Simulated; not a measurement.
## Cu3Pt under changes of volume

One of the cells (12.766 Å³/atom); the others are scaled copies at fixed shape and fractional positions:

```
Pt Cu
1.0
     3.71000    0.00000    0.00000
     0.00000    3.71000    0.00000
     0.00000    0.00000    3.71000
Pt Cu
1 3
Direct
  0.00000 0.00000 0.00000
  0.50000 0.50000 0.00000
  0.50000 0.00000 0.50000
  0.00000 0.50000 0.50000
```

- Program: an electronic-structure code
- Functional: LDA
- Potentials or basis: all-electron LAPW, scalar-relativistic
- Cutoff: 271 eV (chosen from the basis error)
- Basis error allowed: 0.002 eV/atom
- k mesh: 7 × 7 × 7
- Occupations: fermi-dirac, width 0.05 eV
- Spin: no spin polarisation

```csv
volume (Å³/atom),energy over the lowest point (meV/atom),pressure (GPa)
12.000,0.00,-0.7
12.256,4.52,-4.9
12.511,15.44,-8.7
12.766,31.99,-12.0
13.022,53.46,-14.9
13.277,79.26,-17.4
13.532,?,?
```

Question: What does the run at 13.532 Å³/atom give?

Answer: Energy over the lowest point 108.80 meV/atom; pressure -19.6 GPa.

Worked out: A Birch-Murnaghan fit of order 3 (a polynomial in V^(-2/3)) to the other rows has its minimum at 11.96 Å³/atom, just outside them, with B0 = V·E''(V) = 218 GPa and B' = 5.1. It gives 108.79 meV/atom at 13.532 Å³/atom, against the run's 108.80, and -dE/dV = -19.6 GPa, against -19.6.

Energies are extrapolated to zero smearing.

Run times: 7 timed runs behind this (LDA single point; inputs of 4 atoms) took 16 to 19 s of wall time each (median 18 s), on 2 threads of Intel Xeon Platinum 8375C (Ice Lake). Launch command: `dft run input.yaml --threads 2 --pin off --max-ram 6144MiB --backend cpu --events-out ev --progress --plain --runs-dir out`. The hosts were shared, and the program was a development build.
